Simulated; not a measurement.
All numbers below come from DFT PBE, scalar-relativistic, plane waves, PAW. Settings: cutoff 420 eV, Γ-centred meshes spaced at most about 0.3 Å⁻¹, and about 0.25 Å⁻¹ or finer for metals (2π included), Gaussian smearing. No spin polarisation.

These are static total energies at zero pressure.

Two forms of Cu3Pt were relaxed alike.

A.

```
CELL_PARAMETERS angstrom
0.00000 2.96455 2.96455
2.96455 0.00000 2.96455
2.96455 2.96455 0.00000
ATOMIC_POSITIONS crystal
Cu 0.50000 0.50000 0.50000
Cu 0.25000 0.25000 0.25000
Cu 0.75000 0.75000 0.75000
Pt 0.00000 0.00000 0.00000
```

B.

```
CELL_PARAMETERS angstrom
3.72707 0.00000 0.00000
0.00000 3.72707 0.00000
0.00000 0.00000 3.72707
ATOMIC_POSITIONS crystal
Cu 0.00000 0.50000 0.50000
Cu 0.50000 0.00000 0.50000
Cu 0.50000 0.50000 0.00000
Pt 0.00000 0.00000 0.00000
```

Problem. Which is lower in energy, and by how much?

Solution. B is lower, by 56 meV/atom. A has the BiF3 (D0_3) type, space group Fm-3m (No. 225), 13.0 Å³/atom and no gap on its mesh; B has the Cu3Au (L1_2) type, space group Pm-3m (No. 221), 12.9 Å³/atom and no gap. Counting all near atoms (those within 1.25 times the shortest distance at each site; a plus sign parts nearer from farther groups), A has Cu 8+6, Pt 8+6 and B has Cu 12, Pt 12. In A, Cu on a site of symmetry m-3m is surrounded by 8 Cu at 2.57 Å and 6 Pt at 2.96 Å; Cu on a site of symmetry -43m has 4 Cu at 2.57 Å, 4 Pt at 2.57 Å and 6 Cu at 2.96 Å; Pt is surrounded by 8 Cu at 2.57 Å and 6 Cu at 2.96 Å. In B, around Cu lie 4 Pt at 2.64 Å and 8 Cu at 2.64 Å; around Pt lie 12 Cu at 2.64 Å. Origin: A, invented; B, reached from a cell as deposited in COD, among other starts. Shaken at random and relaxed again, B came back. Checks on B: no imaginary mode on a 2×2×2 q mesh.

Spin–orbit coupling, which can matter for Pt, is left out. Cells without such a test can be saddle points.
